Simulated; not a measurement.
A sound run on TiMo (Cmmm), total moment held at 2 μB (DFT, PBE, PAW with the program's default frozen-core files, scalar-relativistic):

```yaml
crystal:
  lattice:
    - [1.593572, -2.3604228448, 0.0]
    - [1.593572, 2.3604228448, 0.0]
    - [0.0, 0.0, 4.2507215034]
  atoms:
    - { symbol: Ti, position: [0.5, 0.5, 0.5], spin: 1.0 }
    - { symbol: Mo, position: [0.0, 0.0, 0.0], spin: 1.0 }
magnetization:
  spin_polarized: true
  initial_magnetization: 2.0
  spin_locking: { lock_magnetization: hard }
kpoints:
  mp_grid: { grid: [14, 14, 9] }
scf:
  occupations: { method: fermi_dirac, width: 0.08 }
  lower_state_search: "off"
hamiltonian:
  xc: pbe
  pseudopotentials: { kind: paw }
output:
  forces: true
  stress: true
  eigenvalues: true
  write_density: true
  write_potential: true
  elf: true
  volumetric_format: npy
```

It converged in 11 iterations. Site moments (μB): Ti1 0.85, Mo2 0.51. Cell moment 2.00 μB. Pressure 5.52 GPa.

The input is then changed, output keys apart:

```diff
-  mp_grid: { grid: [14, 14, 9] }
+  mp_grid: { grid: [21, 21, 14] }
+  mixing: { preconditioner: ldos }
```

Problem. What happens?

Solution. The calculation finished and met its thresholds. Free energy -7455.2899 eV against -7455.2870 eV, cell moment 2.00 μB, pressure 5.48 GPa.
```
Warning: output.stress: scf.convergence.dr2_threshold = 1e-7 eV (the SCF's general default) is looser than the 2e-10 eV advised for a printed stress (1e-10 eV for each atom of the cell: 2). What an SCF threshold leaves in a stress goes as its square root, and in the free energy as the threshold itself, and one threshold admits the most on a small cell: of the crystals measured, under no hybrid fun …
Engine: dft
Pseudopotentials: kind: paw
Pseudopotential: Ti, paw, valence charge 12, recommended cutoff 420 eV (normal), Ti.paw
Pseudopotential: Mo, paw, valence charge 14, recommended cutoff 420 eV (normal), Mo.paw
Functional definition: PBE
  parameter kappa = 0.804
  parameter beta = 0.06672455060314922
  exchange = pbe_x(kappa = kappa, mu = beta*pi^2/3)
  correlation = pbe_c(beta = beta)
Crystal: 2 atoms, lattice volume = 31.978 Å³
Basis set: ecut = 420 eV, 621 PW (Γ), exchange–correlation on 40×40×60 points (8 copies of the dense FFT grid, shifted against one another)
Bands: 18, of which v1, the nominal top of the filled ones, is band 13 counted from 1 (12 counted from 0)
Symmetry: 8 space group operations
Space group: Cmmm (ITA 65), of the structure as read, at distance tolerance 3.2e-5 Å
Magnetic group: BNS 65.481 (UNI 579), of the structure as read, at distance tolerance 3.2e-5 Å
k-points: 968 of 6174
Non-local potential: Ti, projectors of the file, l = 0: 3, l = 1: 2, l = 2: 3, l = 3: 1
Non-local potential: Mo, projectors of the file, l = 0: 3, l = 1: 2, l = 2: 2, l = 3: 1
[...]
  E_aug_tail   = 0.000162  (compensation charges beyond the density's cutoff)
  E_ewald      = -2794.658788
  E_smearing   = -0.045467  (= −TS)
  E_closure    = 0.000000  (closes the sum)
  Σ components = -7455.289934   (vs F -7455.289934, Δ=0.00e0)
--- Forces (eV/Å), atoms counted from 1 ---
  atom   1  Ti     0.00000000     0.00000000     0.00000000
  atom   2  Mo    -0.00000000    -0.00000000     0.00000000
  max |Σ_I F_I| component: 3.06e-30 eV/Å
--- Stress (GPa, compression-positive) ---
        6.188757       0.000000      -0.000000
        0.000000      -3.896512       0.000000
       -0.000000       0.000000      14.134966
  P = ⅓ Tr σ = 5.4757 GPa (54.757 kbar)
--- Band table (eV; the first three rows and the last of 1936) ---
  k-point 0 ↑: bands = ["-43.3812", "-39.3462", "-17.7251", "-17.2137", "-16.9773", "-15.4393", "-15.3695", "-15.3484", "10.5603", "13.1152", "15.2011", "16.3191", "16.8392", "17.9579", "19.2868", "19.3056", "19.5723", "19.9380"]
  k-point 1 ↑: bands = ["-43.3810", "-39.3466", "-17.7168", "-17.2121", "-16.9773", "-15.4498", "-15.3716", "-15.3484", "10.6175", "13.1343", "15.2195", "16.3706", "16.8585", "17.9260", "19.1040", "19.2953", "19.5769", "19.9289"]
  k-point 2 ↑: bands = ["-43.3805", "-39.3477", "-17.6934", "-17.2077", "-16.9772", "-15.4797", "-15.3776", "-15.3484", "10.7859", "13.1861", "15.2730", "16.5239", "16.9133", "17.8346", "18.6899", "19.2667", "19.4878", "19.8277"]
  k-point 967 ↓: bands = ["-42.8851", "-38.4855", "-17.4520", "-17.0917", "-16.9903", "-15.0838", "-14.8534", "-14.8414", "14.1476", "14.7052", "16.1736", "16.3943", "17.5492", "18.5181", "19.0174", "19.6191", "21.5284", "21.8327"]
```

Timing: of two timed runs behind this (inputs of 2 atoms), the shorter took 31 s of wall time and the longer 1.7 min, on one thread of Arm Neoverse V1. Launch command: `dft run input.yaml --threads 1 --pin off --max-ram 3072MiB --backend cpu --events-out ev --progress --plain --runs-dir out`. The hosts were shared, and the program was a development build.
